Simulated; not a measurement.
# Two inputs for Ca3P2O8

Cell: a structure deposited in the COD, taken as it stands.

Space group R-3m:H (No. 166); a = 5.2522, c = 18.6900 Å, γ = 120.00°.

| site | Wyckoff | site symmetry | x | y | z |
| --- | --- | --- | --- | --- | --- |
| Ca1 | 3a | -3m | 0.0000 | 0.0000 | 0.0000 |
| Ca2 | 6c | 3m | 0.0000 | 0.0000 | 0.2036 |
| P | 6c | 3m | 0.0000 | 0.0000 | 0.4051 |
| O6 | 6c | 3m | 0.0000 | 0.0000 | 0.3237 |
| O8 | 18h | .m | 0.8404 | 0.6808 | 0.4328 |

One atom of each set is listed; the run and its k-mesh use a cell of 13 atoms with edges of 6.93, 6.93, 6.93 Å.

Reference run. Method: Kohn–Sham DFT, PBE, plane waves and PAW (field gradients read without the response of the frozen cores, which leaves them typically 4 to 6 % off), scalar-relativistic, 420 eV cutoff, Γ-centred 5×5×5 k-points, Fermi–Dirac smearing 0.02 eV.

(1) The input is changed as follows: `total_charge`: not typed → 4; `scf.max_iter`: not typed → 75. What happens to V_zz (10²¹ V/m²) and η?

Results:

(1) 

```csv
site,V_zz reference,η reference,V_zz changed,η changed
Ca1,-4.59,0.00,-4.29,0.00
Ca2,-3.73,0.00,-3.56,0.00
P,-0.85,0.00,-0.59,0.00
O6,8.22,0.00,-0.42,0.00
O8,7.76,0.31,-1.33,0.35
```

The largest change of V_zz along a kept axis is on O6, from 8.22 to -0.42. In per cent, |V_zz| changes by -7 to -4 on Ca (all sites that start above 2, bar those whose gradient vanishes or changes sign or whose main axis turns by over 40°). V_zz changes sign on O6 (same axis). On O8 the largest principal value lies along another axis in the second run, so the two V_zz can't be compared directly. The changed cell holds a charge of +4 on a uniform background, so it isn't the neutral crystal. The gap no longer holds the Fermi energy in the changed run, so its gradients also hang on the k-mesh and the smearing. SCF iterations: 7 and 11. The changed input holds a charge that the system can't hold, so its numbers aren't properties of the crystal.

On the reference run: The calculated pressure of 6 GPa (PBE) comes partly from the unrelaxed atoms: it is 3.1 GPa once they are relaxed in the same cell. The largest force is 0.8 eV/Å, so the atoms aren't at the calculated equilibrium and relaxing them would move these values.

Timing: 3 timed runs behind this (inputs of 13 atoms) took 6.6 to 14 s of wall time each, on one thread of AMD EPYC 9R14 (Zen 4). Launch command: `dft run input.yaml --threads 1 --pin off --max-ram 3072MiB --backend cpu --events-out ev --progress --plain --runs-dir out`. The hosts were shared with other jobs. The program was a development build.
